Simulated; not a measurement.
Crystal: MnSe.

```
Se Mn
1.0
     0.00000    2.73429    2.73429
     2.73429    0.00000    2.73429
     2.73429    2.73429    0.00000
Se Mn
1 1
Direct
  0.50000 0.50000 0.50000
  0.00000 0.00000 0.00000
```

The cell is a database's computed one.

Alike in all runs: program unnamed; functional PBE; potentials or basis built-in PAW; cutoff 420 eV (not typed: the program's choice for these potentials); k mesh 8 × 8 × 8; occupations fermi-dirac, width 0.05 eV.

The same cell was started in several ways:

```csv
start,free energy over the lowest (meV/atom),net moment (μB),site or absolute moments (μB),gap
"collinear spin, ferromagnetic start of up to 4 μB",0.0,4.71,Se +0.10; Mn +4.28,none (metal or under the smearing width)
no spin polarisation,1144.8,-,-,none (metal or under the smearing width)
"collinear spin, random start of up to 0.34 μB",0.0,4.71,Se +0.10; Mn +4.28,none (metal or under the smearing width)
```

Allowing spin polarisation gains 1145 meV/atom. A still lower state may exist.

Caveats: semilocal functionals often make such compounds metallic where correlation or magnetic order opens a gap, which also shifts bond lengths; a cell with one magnetic atom can't hold antiferromagnetic order, which such compounds often take (some runs).

Timing: 3 timed runs behind this (PBE single point; inputs of 2 atoms) took 0.59 to 1.9 s of wall time each, on 2 threads of Intel Xeon Platinum 8488C (Sapphire Rapids). Launch command: `dft run input.yaml --threads 2 --pin off --max-ram 5632MiB --backend cpu --events-out ev --progress --plain --runs-dir out`. The hosts were shared, and the program was a development build.
